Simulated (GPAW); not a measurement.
MoPt, 2 atoms in the cell. Symmetry: P-6m2, No. 187, hexagonal system. The conventional cell has a = 2.821 Å, b = 2.821 Å, c = 4.527 Å, α = 90.00°, β = 90.00°, γ = 120.00°. Around Pt (site symmetry -6m2) lie 6 Mo at 2.79 Å and 6 Pt at 2.82 Å. Mo (site symmetry -6m2) is surrounded by 6 Pt at 2.79 Å and 6 Mo at 2.82 Å. The cell comes from a database or a generator and needn't be the stable form of this composition.

* Program: GPAW 26.7.0
* Task: equation of state
* Functional: PBEsol
* Potentials or basis: PAW data sets generated in the run's folder for this functional
* Cutoff: 600 eV
* Basis: pw
* k mesh: 11 × 11 × 6
* Occupations: fermi-dirac, width 0.05 eV
* Spin: no spin polarisation
* Maxiter: 150
* Eos scales: [0.94, 0.96, 0.98, 1.0, 1.02, 1.04, 1.06]

Potentials or basis: PAW data sets generated in the run's folder for this functional, pw.

The run is started by

```bash
$ gpaw-setup -f PBEsol Mo Pt
$ OMP_NUM_THREADS=1 python run.py
```

Hardware: 1 thread of Arm Neoverse V2, on a shared host.

Q: How long does it take, and how much memory?

A: Wall time 4.1 min on 1 thread of Arm Neoverse V2 (shared host), peak memory 0.32 GiB. Counts: scf iterations 84, plane waves 1026, bands 28, k points 64.
